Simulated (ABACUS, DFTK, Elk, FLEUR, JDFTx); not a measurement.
Fitting the PBEsol energy curve of ZrC

It takes space group Fm-3m (No. 225, cubic). Conventional cell: a = 4.730 Å, b = 4.730 Å, c = 4.730 Å, α = 90.00°, β = 90.00°, γ = 90.00°. Zr (site symmetry m-3m) is surrounded by 6 C at 2.37 Å. Around C (site symmetry m-3m) lie 6 Zr at 2.37 Å.

The cell was scaled at fixed shape and fractions and run with JDFTx, PseudoDojo-SR-PBEsol-0.4.1-standard with smoothed tails, cutoff 1116 eV; PBEsol, k mesh 10 × 10 × 10 on the cell of 2 atoms, fermi-dirac occupations of 0.05 eV, no spin polarisation, no spin-orbit coupling. Energies are those that the program minimises, any entropy of the smearing included. For a metal such a mesh isn't converged to the digits shown.

| V (Å³/atom) | energy over the lowest row (meV/atom) |
| --- | --- |
| 12.4343 | 5.45 |
| 12.6989 | 0.00 |
| 12.9634 | 2.76 |
| 13.2280 | ? |
| 13.4925 | 29.72 |
| 13.7571 | 52.53 |
| 14.0217 | 80.74 |

Task: Fit the third-order Birch-Murnaghan form, give V0, B0 and B′, and predict the energy left open.

Result: With y = (V0/V)^(2/3), E = E0 + (9 V0 B0/16) [(y - 1)³ B′ + (y - 1)² (6 - 4y)]. Least squares through the rows shown give V0 = 12.7379 Å³/atom, E0 = -0.09 meV, B0 = 235.5 GPa (1 eV/Å³ = 160.218 GPa) and B′ = 4.07, with a largest miss of 0.01 meV. At V = 13.2280 the form with these constants gives 12.91 meV; the run gave 12.91 meV an atom. Other set-ups at this level, from all their volumes (Å³/atom, GPa): ABACUS, PseudoDojo NC SR 0.4.1 PBEsol standard, plane waves: V0 12.738, B0 235.6; DFTK, PseudoDojo SR PBEsol 0.4.1 standard (PBEsol): V0 12.738, B0 235.6; Elk, all-electron APW+lo, large basis: V0 12.726, B0 235.9; FLEUR, all-electron, FLAPW: V0 12.726, B0 236.1. Measured volume: 12.96 Å³/atom (a printed reference work), so the fit lies -1.7 % from it. The runs are for a static lattice.

Wall times with 2 atoms in the input: PBEsol single point in Elk, 2.5 min on 4 threads of Intel Xeon Platinum 8488C (Sapphire Rapids). The times give a sense of scale. The hosts were shared with other jobs, which can slow a run.
